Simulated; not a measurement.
Input for the program (plane-wave DFT, PAW):

```yaml
crystal:
  lattice:
    - [5.195078, -2.963164, 0.0]
    - [5.195078, 2.963164, 0.0]
    - [-2.933764, 0.0, 5.089454]
  atoms:
    - { symbol: Mn, position: [0.5, 0.0, 0.0], spin: 3.52 }
    - { symbol: Mn, position: [0.5, 0.5, 0.5], spin: 2.83 }
    - { symbol: Mn, position: [0.0, 0.5, 0.0], spin: 3.52 }
    - { symbol: Te, position: [0.0, 0.0, 0.5] }
    - { symbol: O, position: [0.71197, 0.71197, 0.759736] }
    - { symbol: O, position: [0.257594, 0.762507, 0.290623] }
    - { symbol: O, position: [0.217391, 0.217391, 0.750995] }
    - { symbol: O, position: [0.28803, 0.28803, 0.240264] }
    - { symbol: O, position: [0.762507, 0.257594, 0.290623] }
    - { symbol: O, position: [0.742406, 0.237493, 0.709377] }
    - { symbol: O, position: [0.782609, 0.782609, 0.249005] }
    - { symbol: O, position: [0.237493, 0.742406, 0.709377] }
basis:
  ecutwfc: 420
kpoints:
  mp_grid: { grid: [8, 8, 8] }
hamiltonian:
  xc: pbesol
scf:
  occupations: { method: gaussian, width: 0.1 }
output:
  forces: true
  stress: true
  eigenvalues: true
  populations: true
magnetization:
  spin_polarized: true
```

Run as
```bash
dft run input.yaml --threads 2 --pin off --max-ram 3584MiB --backend cpu --events-out ev --progress --plain --runs-dir out
```

These are results of an electronic-structure code, DFT PBEsol, scalar-relativistic, plane waves, PAW, not measurements.

Abridged output (final results; tables in files aren't shown):

```
SCF 1 converged in 18 iterations: F = -22990.079455 eV  dr2 = 7.21e-8
WARN: an SCF from ferrimagnetic starting moments (-3.64, 2.87, 3.64, 0.00, 0.00, 0.00, 0.00, 0.00, 0.00, 0.00, 0.00, 0.00 Bohr magnetons, atom by atom) was not made, by what the run has read of turns of its moments that order reads lower: the deck asks for what bars it, or types moments that do (magnetization.spin_polarized, in the input reference, names some of the keys), or the run goes by scf.lower_state_search: light, the default, which as a rule tries one only behind a close that has lost an order of both signs, or on which an open d or half-filled 4f shell of a PAW file has lost a moment that was set nearer to Hund's than to what is left; or, under a Hubbard U, one that names an f shel ...
SCF converged after 18 iterations
Magnetization: 10.8248 μB (59.9124 up, 49.0876 down)
Absolute magnetization: 11.2300 μB (∫|ρ↑−ρ↓|, with the PAW one-centre terms)
Spin contamination: 0.1578 ħ² per cell (⟨S²⟩ above its minimum at these occupations)
Per-site moments (μB) at R_I (Å): [(3.20317621, 0.80265916), (2.56971131, 0.80645616), (3.20317621, 0.80265916), (0.01659092, 0.80455559), (0.00065538, 0.80265916), (0.04424824, 0.80455559), (0.01518568, 0.81976736), (0.00065538, 0.80265916), (0.04424824, 0.80455559), (0.04424824, 0.80455559), (0.01518568, 0.81976736), (0.04424824, 0.80455559)]
Free energy (F): -22990.079455 eV
Harris-Foulkes:  -22990.079456 eV  (|F-HF|=5.32e-8)
Internal energy: -22990.069197 eV  (E = F + TS)
E sigma→0 (E₀):  -22990.074326 eV
Entropy (-TS):   -0.010259 eV (-0.855 meV/atom)
Fermi energy:    7.150468 eV
--- Per-component energies (eV) ---
  E_band       = -1489.669127
  E_kinetic    = 2464.179726
  E_local      = -13485.539494  (includes V_loc(G=0)·N_el)
  E_nonlocal   = 811.269611
  E_hartree    = 5773.785916
  E_xc         = -1035.243831
  E_vxc        = -1274.854577  (∫ρ·V_xc dr)
  E_paw        = -9612.640937  (= ΣΔE_a)
  E_vpaw       = -1552.324768  (= ΣTr[D̂ρ^β])
  E_aug_tail   = 0.019118  (compensation charges beyond the density's cutoff)
  E_ewald      = -7907.065375
  E_core_change = 1.166069  (= ΣΔE_core)
  E_smearing   = -0.010259  (= −TS)
--- Forces (eV/Å), atoms counted from 1 ---
  atom   1  Mn     0.00000000     0.00000000     0.00000000
  atom   2  Mn     0.00000000     0.00000000     0.00000000
  atom   3  Mn     0.00000000     0.00000000     0.00000000
  atom   4  Te     0.00000000     0.00000000     0.00000000
  atom   5  O     -0.64297532     0.00000000     0.40490775
  atom   6  O     -0.37630480    -0.43202381     0.27955563
  atom   7  O     -0.24059974     0.00000000     0.72358587
  atom   8  O      0.64297532     0.00000000    -0.40490775
  atom   9  O     -0.37630480     0.43202381     0.27955563
  atom  10  O      0.37630480     0.43202381    -0.27955563
  atom  11  O      0.24059974     0.00000000    -0.72358587
  atom  12  O      0.37630480    -0.43202381    -0.27955563
--- Stress (GPa, compression-positive) ---
       -3.882328       0.000000      -0.301592
        0.000000     -11.726269       0.000000
       -0.301594       0.000000      -9.064232
  P = ⅓ Tr σ = -8.2243 GPa (-82.243 kbar)
--- Band table (eV; the first three rows and the last of 300) ---
  k-point 0 ↑: bands = ["-74.7209", "-74.3204", "-74.3148", "-43.5594", "-43.5433", "-43.4800", "-43.2476", "-43.2223", "-43.2182", "-43.1659", "-43.0343", "-43.0289", "-31.7038", "-31.6595", "-31.6159", "-31.5935", "-31.5731", "-13.7379", "-11.7551", "-11.5814", "-11.1050", "-11.0877", "-11.0003", "-10.5259", "-10.4650", "-3.7171", "0.3466", "0.3603", "0.4784", "0.6947", "0.9337", "1.3248", "1.5663", "1.6226", "2.3346", "2.3605", "2.7006", "2.8387", "2.9841", "3.0269", "3.6006", "3.6694", "4.3188", "4.5028", "4.5423", "4.5898", "4.6050", "4.6188", "4.7368", "4.8403", "4.9050", "4.9297", "4.9391", "5.0624", "5.3217", "5.3892", "5.8814", "5.9083", "7.1877", "7.2010", "8.1618", "8.6369", "8.85 ...
  k-point 1 ↑: bands = ["-74.7209", "-74.3204", "-74.3148", "-43.5594", "-43.5431", "-43.4800", "-43.2477", "-43.2225", "-43.2182", "-43.1659", "-43.0344", "-43.0289", "-31.7038", "-31.6594", "-31.6159", "-31.5935", "-31.5731", "-13.7156", "-11.8278", "-11.5817", "-11.1076", "-11.0421", "-11.0055", "-10.5213", "-10.4663", "-3.6760", "0.1698", "0.3878", "0.5686", "0.7774", "0.9354", "1.3766", "1.6114", "1.6365", "2.3198", "2.3518", "2.5918", "2.7226", "2.9529", "3.2262", "3.5202", "3.6869", "4.2064", "4.3539", "4.4081", "4.4228", "4.5628", "4.7791", "4.8019", "4.9016", "4.9650", "4.9876", "5.0591", "5.0877", "5.3231", "5.4121", "5.8558", "5.9753", "7.1295", "7.1377", "8.1423", "8.6159", "8.80 ...
  k-point 2 ↑: bands = ["-74.7209", "-74.3204", "-74.3148", "-43.5593", "-43.5425", "-43.4800", "-43.2477", "-43.2230", "-43.2182", "-43.1659", "-43.0345", "-43.0290", "-31.7038", "-31.6594", "-31.6158", "-31.5935", "-31.5731", "-13.6578", "-11.9821", "-11.5823", "-11.1178", "-11.0358", "-10.9325", "-10.5129", "-10.4696", "-3.5728", "-0.0538", "0.4690", "0.4846", "0.9763", "1.1116", "1.4972", "1.6742", "1.6984", "2.2685", "2.3192", "2.4272", "2.4378", "3.1046", "3.3316", "3.3487", "3.7677", "3.9613", "4.0505", "4.0765", "4.4787", "4.5654", "4.8100", "4.8799", "4.8931", "5.0360", "5.0791", "5.1290", "5.3101", "5.4239", "5.5484", "5.7625", "6.1385", "6.9277", "7.0060", "8.1025", "8.5687", "8.6 ...
  k-point 149 ↓: bands = ["-71.4951", "-70.2951", "-70.2884", "-40.5009", "-40.4226", "-40.2005", "-39.5620", "-39.4930", "-39.4181", "-39.3785", "-38.6991", "-38.6921", "-31.6889", "-31.6475", "-31.6031", "-31.5793", "-31.5635", "-13.6036", "-11.6791", "-11.4696", "-11.0433", "-11.0414", "-10.9477", "-10.5188", "-10.3955", "-3.4352", "0.5480", "0.9079", "1.0955", "1.2486", "1.2848", "2.3825", "2.4635", "2.5923", "2.9396", "3.0596", "3.0960", "3.1666", "3.5441", "3.8308", "4.1374", "4.1447", "4.3589", "4.4979", "4.5993", "4.6134", "4.6268", "4.8493", "4.9840", "7.0424", "8.0335", "8.0476", "8.3509", "8.6173", "8.6538", "8.7750", "8.9908", "9.0831", "9.7308", "9.7730", "10.0282", "10.1037", " ...
--- Löwdin populations: 12 sites ---
  site symbol q [e]    m [muB]
     0     Mn     13.6387     3.7224
     1     Mn     13.6282     2.8992
     2     Mn     13.6387     3.7224
     3     Te     13.4261     0.0494
     4      O      6.6966     0.0229
     5      O      6.7667     0.0622
     6      O      6.7633     0.0346
     7      O      6.6966     0.0229
     8      O      6.7667     0.0622
     9      O      6.7667     0.0622
    10      O      6.7633     0.0346
    11      O      6.7667     0.0622
  spilling = 0.006254 (of n_electrons = 109.000000)
```

Self-consistency was reached.

The run took 3.4 min on 2 threads of Intel(R) Xeon(R) Platinum 8259CL CPU @ 2.50GHz (Skylake/Cascade Lake), with other jobs on the host, peak memory 2.2 GiB.

The state reached may not be the lowest one. Spin-orbit coupling is left out, which matters for the bands of heavy elements. The program reads another magnetic order as possibly lower. Moments started parallel, and an antiferromagnetic order may lie lower. The cell holds layers, and where no dispersion correction was added their binding is poorly described.